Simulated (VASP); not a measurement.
# TlBr (Fm-3m) in VASP: notebook, part 2 of 2

VASP 6.6.1.

**4. Single point, PBE**

This run uses another cell than the first one, of 39.57 Å³/atom, 1.019 times its volume.

Contents of INCAR:

```
PREC = Accurate
ENCUT = 520
EDIFF = 1E-6
ISMEAR = 0
SIGMA = 0.01
LREAL = F
LASPH = T
NELM = 80
ALGO = Fast
ISIF = 2
LWAVE = F
LCHARG = T
GGA = PE
LELF = T
LVHAR = T
NBANDS = 17
```

Contents of KPOINTS:

```
Automatic mesh
0
Gamma
  5 5 5
```

Contents of POSCAR:

```
TlBr
1.0
    0.0000000000      3.4075888763      3.4075888763
    3.4075888763      0.0000000000      3.4075888763
    3.4075888763      3.4075888763      0.0000000000
Tl Br
1 1
Direct
    0.0000000000      0.0000000000      0.0000000000
    0.5000000000      0.5000000000      0.5000000000
```

Potentials or basis: VASP PAW PBE potentials, release 64 (Tl_d, Br).

On the command line:

```bash
cat potpaw_PBE.64/Tl_d/POTCAR potpaw_PBE.64/Br/POTCAR > POTCAR
mpirun -np 1 vasp_std > vasp.out
```

OUTCAR:

```text
PREC = Accurate
   ENCUT = 520
   EDIFF = 1E-6
   ISMEAR = 0
   LREAL = F
   LASPH = T
   NELM = 80
   ISIF = 2
   GGA = PE

 ion  position               nearest neighbor table
   1  0.000  0.000  0.000-   2 3.41   2 3.41   2 3.41   2 3.41   2 3.41   2 3.41
   2  0.500  0.500  0.500-   1 3.41   1 3.41   1 3.41   1 3.41   1 3.41   1 3.41

  LATTYP: Found a face centered cubic cell.
 ALAT       =     6.8151777526

  Lattice vectors:

 A1 = (   0.0000000000,   3.4075888763,   3.4075888763)
 A2 = (   3.4075888763,   0.0000000000,   3.4075888763)
 A3 = (   3.4075888763,   3.4075888763,   0.0000000000)

Analysis of symmetry for initial positions (statically):
=====================================================================
 Subroutine PRICEL returns:
 Original cell was already a primitive cell.

 Routine SETGRP: Setting up the symmetry group for a
 face centered cubic supercell.

 Subroutine GETGRP returns: Found 48 space group operations
 (whereof 48 operations were pure point group operations)
 out of a pool of 48 trial point group operations.

The static configuration has the point symmetry O_h .

Analysis of symmetry for dynamics (positions and initial velocities):
=====================================================================
 Subroutine PRICEL returns:
 Original cell was already a primitive cell.

 Routine SETGRP: Setting up the symmetry group for a
 face centered cubic supercell.

 Subroutine GETGRP returns: Found 48 space group operations
 (whereof 48 operations were pure point group operations)
 out of a pool of 48 trial point group operations.

The dynamic configuration has the point symmetry O_h .

[... 95 lines left out ...]
   NUPDOWN=      -1.0000    fix difference up-down
   EMIN   =  10.00;   EMAX   =-10.00  energy-range for DOS
   EFERMI =   0.00;   METHOD = LEGACY
   ISMEAR =     0;   SIGMA  =   0.01  broadening in eV -4-tet -1-fermi 0-gaus
   EFERMI_NEDOS =   21; number of points for ismear=-14 and -15
   IALGO  =     68    algorithm
   IMIX   =      4    mixing-type and parameters
     AMIX     =   0.40;   BMIX     =  1.00
     AMIX_MAG =   1.60;   BMIX_MAG =  1.00
  volume/ion in A,a.u.               =      39.57       267.02
  Fermi-wavevector in a.u.,A,eV,Ry     =   1.035049  1.955959 14.576285  1.071327
  Thomas-Fermi vector in A             =   2.169374
   LORBIT       =      0    0 simple, 1 ext, 2 COOP (PROOUT), +10 PAW based schemes
   GGA     = PE    functional components
   LHFCALC =     F    Hartree Fock is set to
   AEXX    =    0.0000 exact exchange contribution
   IVDW    =     0    specifies the selected vdW correction
   LEPSILON=     F    determine dielectric tensor
   LRPA    =     F    only Hartree local field effects (RPA)
 non-spin polarized calculation
 RMM-DIIS sequential band-by-band and
 Gauss-broadening in eV      SIGMA  =   0.01
  energy-cutoff  :      520.00
  volume of cell :       79.14
 maximum number of plane-waves:      2148
   NGX = 17   NGY = 17   NGZ = 17

 number of electron      20.0000005 magnetization

 Free energy of the ion-electron system (eV)
  ---------------------------------------------------
  ext. energy  EPLUGINS =         0.00000000
  ---------------------------------------------------
  free energy    TOTEN  =        -5.63591067 eV

  energy without entropy =       -5.63591067  energy(sigma->0) =       -5.63591067

 E-fermi :   0.7134     XC(G=0):  -7.7715

 val. band max:        0.6139890342   @ k =   0.4000   0.0000   0.0000
 cond. band min:       3.4016537246   @ k =   0.4000   0.0000   0.0000
 fundamental gap:      2.7876646905
 Fermi energy:         0.7134203207

 k-point     1 :       0.0000    0.0000    0.0000
  band No.  band energies     occupation
      1     -12.6816      2.00000
      2      -9.1345      2.00000
      3      -9.1345      2.00000
      4      -9.1345      2.00000
      5      -9.1242      2.00000
      6      -9.1242      2.00000
[... 177 lines left out ...]
      4      -9.1191      2.00000
      5      -9.1061      2.00000
      6      -9.0761      2.00000
[... 9 lines left out ...]
     16      12.1285      0.00000
     17      12.8518      0.00000

------------------------ aborting loop because EDIFF is reached ----------------------------------------

  FORCE on cell =-STRESS in cart. coord.  units (eV):
  Direction    XX          YY          ZZ          XY          YZ          ZX
  --------------------------------------------------------------------------------------
  -------------------------------------------------------------------------------------
  Total       -0.1600949     -0.1600949     -0.1600949     -0.0000000      0.0000000     -0.0000000
  in kB       -3.2412802     -3.2412802     -3.2412802     -0.0000000      0.0000000     -0.0000000
  external PRESSURE =      -3.2412802 kB  Pullay stress =       0.0000000 kB

 VOLUME and BASIS-vectors are now :
 -----------------------------------------------------------------------------
  energy-cutoff  :      520.00
  volume of cell :       79.14
      direct lattice vectors                 reciprocal lattice vectors
     0.000000000  3.407588876  3.407588876    -0.146731316  0.146731316  0.146731316
     3.407588876  0.000000000  3.407588876     0.146731316 -0.146731316  0.146731316
     3.407588876  3.407588876  0.000000000     0.146731316  0.146731316 -0.146731316

 POSITION                                       TOTAL-FORCE (eV/Angst)
 -----------------------------------------------------------------------------------
      0.00000      0.00000      0.00000         0.000000      0.000000      0.000000
      3.40759      3.40759      3.40759         0.000000     -0.000000     -0.000000
 -----------------------------------------------------------------------------------
    total drift:                                0.000000      0.000000      0.000000

  FREE ENERGIE OF THE ION-ELECTRON SYSTEM (eV)
  ---------------------------------------------------
  free  energy   TOTEN  =        -5.6359106720 eV

  energy  without entropy=       -5.6359106720  energy(sigma->0) =       -5.63591067
```

Run time: 15 s. Hardware: 1 thread of AMD EPYC 7R13 (Zen 3), shared host; peak memory 0.17 GiB.

What came out:

* Free energy: -5.6359 eV
* Pressure: -0.3 GPa
* Band gap on the k mesh: 2.79 eV, direct

Caveat: spin-orbit coupling is left out, which as a rule narrows the gap of such compounds by several tenths of an eV; an odd mesh through Γ misses points on the zone boundary, where band edges often lie.

**5. Summary**

```csv
cell,gap on the mesh (eV),pressure (GPa)
"Fm-3m, 38.82 Å³/atom",2.75,0.0
"Fm-3m, 37.33 Å³/atom",2.67,0.7
"Fm-3m, 39.57 Å³/atom",2.79,-0.3
```

Alike in all rows: task single point; level PBE; potentials or basis VASP PAW PBE potentials, release 64 (Tl_d, Br); no spin polarisation; k mesh 5 × 5 × 5; cutoff (eV) 520; smearing gaussian 0.01 eV.

On the cell as given the gap runs from 2.67 eV (PBE) to 2.79 eV (PBE).

Caveats: spin-orbit coupling is left out, which as a rule narrows the gap of such compounds by several tenths of an eV; an odd mesh through Γ misses points on the zone boundary, where band edges often lie.

Total energies depend on the potentials used, so only differences within one code and one set of settings carry meaning.
